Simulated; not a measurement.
The calculation used DFT, PBE, PAW with the program's default frozen-core files, scalar-relativistic.

Fixed geometries (conventional cell, sites, source; prototypes and MP cells may be hypothetical) and settings:

Ga2Au: Fm-3m, a = 6.06 Å, b = 6.06 Å, c = 6.06 Å, α = 90.00°, β = 90.00°, γ = 90.00°; Ga 8c (0.250 0.750 0.750), Au 4a (0.000 0.000 0.000); COD 9009000, reported; 9×9×9 k mesh, smearing 0.08 eV, no spin
Ga2Pt: Fm-3m, a = 5.91 Å, b = 5.91 Å, c = 5.91 Å, α = 90.00°, β = 90.00°, γ = 90.00°; Ga 8c (0.250 0.750 0.750), Pt 4a (0.000 0.000 0.000); COD 9009033, reported; 12×12×12 k mesh, smearing 0.03 eV, no spin
SrGa4: I4/mmm, a = 4.45 Å, b = 4.45 Å, c = 10.73 Å, α = 90.00°, β = 90.00°, γ = 90.00°; Sr 2a (0.000 0.000 0.000), Ga 4d (0.000 0.500 0.250), Ga 4e (0.000 0.000 0.383); COD 2206349, measured; 7×7×9 k mesh, smearing 0.08 eV, no spin

Semilocal functionals give too small gaps and can close them; gaps under 0.4 eV may also close off the mesh.

Spin–orbit coupling is left out, though it moves levels of the heavy atoms by tenths of an eV or more.

Problem. Order by the Bader charge on Ga, lowest value first.
A. Ga2Pt (Fm-3m)
B. SrGa4 (I4/mmm, site d)
C. Ga2Au (Fm-3m)
D. SrGa4 (I4/mmm, site e)

Solution. D (-0.41 e), B (-0.24 e), C (+0.54 e), A (+0.66 e).

Time and hardware: 3 timed runs behind this (inputs of 3 to 5 atoms) took 25 to 53 s of wall time each, on 1 to 2 threads (processor not recorded). The program was a development build.
